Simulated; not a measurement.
The cell is InS (started from an entry of an open crystallographic database); cell and atoms were relaxed with r2SCAN. Space group Pnnm (No. 58), orthorhombic; conventional cell a = 4.698 Å, b = 10.671 Å, c = 3.964 Å, 24.84 Å³ an atom. In is surrounded by 3 S at 2.53–2.56 Å and 1 In at 2.80 Å; S is surrounded by 3 In at 2.53–2.56 Å.

```
In S
1.0
     4.69769    0.00000    0.00000
     0.00000   10.67145    0.00000
     0.00000    0.00000    3.96438
In S
4 4
Direct
  0.12363 0.11937 0.00000
  0.87637 0.88063 0.00000
  0.62363 0.38063 0.50000
  0.37637 0.61937 0.50000
  0.95804 0.34449 0.00000
  0.04196 0.65551 0.00000
  0.45804 0.15551 0.50000
  0.54196 0.84449 0.50000
```

4 runs of a PAW code on this cell differ in the functional (and in the settings that go with it). Levels are in eV from each run's valence top; v1 is the last filled band, c1 the first empty one.

Run A, mean stress -0.3 GPa (compression positive):
```
point     v2     v1    c1    c2
    Γ  -0.99  -0.37  2.36  3.60
    X  -0.41  -0.41  2.91  2.91
    S  -0.33  -0.33  2.96  2.96
```

Run B, mean stress -3.1 GPa (compression positive):
```
point     v2     v1    c1    c2
    Γ  -0.86  -0.43  1.44  2.68
    X  -0.46  -0.46  1.92  1.92
    S  -0.34  -0.34  1.96  1.96
```

Run C, mean stress 0.0 GPa (compression positive):
```
point     v2     v1    c1    c2
    Γ  -0.89  -0.39  1.96  3.10
    X  -0.41  -0.41  2.48  2.48
    S  -0.32  -0.32  2.52  2.52
```

Run D, mean stress -1.3 GPa (compression positive):
```
point     v2     v1    c1    c2
    Γ  -1.04  -0.38  3.24  4.50
    X  -0.42  -0.42  3.82  3.82
    S  -0.35  -0.35  3.87  3.87
```

Q: Match the runs to LDA, r2SCAN, HSE06, r2SCAN0.

A: A is HSE06, B is LDA, C is r2SCAN, D is r2SCAN0. In order of the gap: LDA 1.25, r2SCAN 1.78, HSE06 2.19, r2SCAN0 3.05 eV. The stress vanishes for r2SCAN, which relaxed the cell.

No spin polarisation and no zero-point or thermal motion.

No spin-orbit coupling is included; it can move band edges with weight on the heavy atoms by tenths of an eV.

The program warns that its thresholds are loose for a hybrid's stress.

The meshes of the hybrids are coarse, so their gaps aren't converged to the digits shown.

Timing: 7 timed runs behind this (inputs of 8 atoms) took 8.8 s to 3.3 min of wall time each (median 29 s), on 4 threads of Intel Xeon Platinum 8488C (Sapphire Rapids). Of these: LDA single point, 8.8 s; r2SCAN single point, 13 s; r2SCAN relaxation, 55 s; HSE06 single point, 2.2 min; r2SCAN0 single point, 3.3 min. Launch command: `dft run input.yaml --threads 4 --pin off --max-ram 7372MiB --backend cpu --events-out ev --progress --plain --runs-dir out`. This isn't a like-for-like benchmark. The hosts were shared with other jobs. The program was a development build.
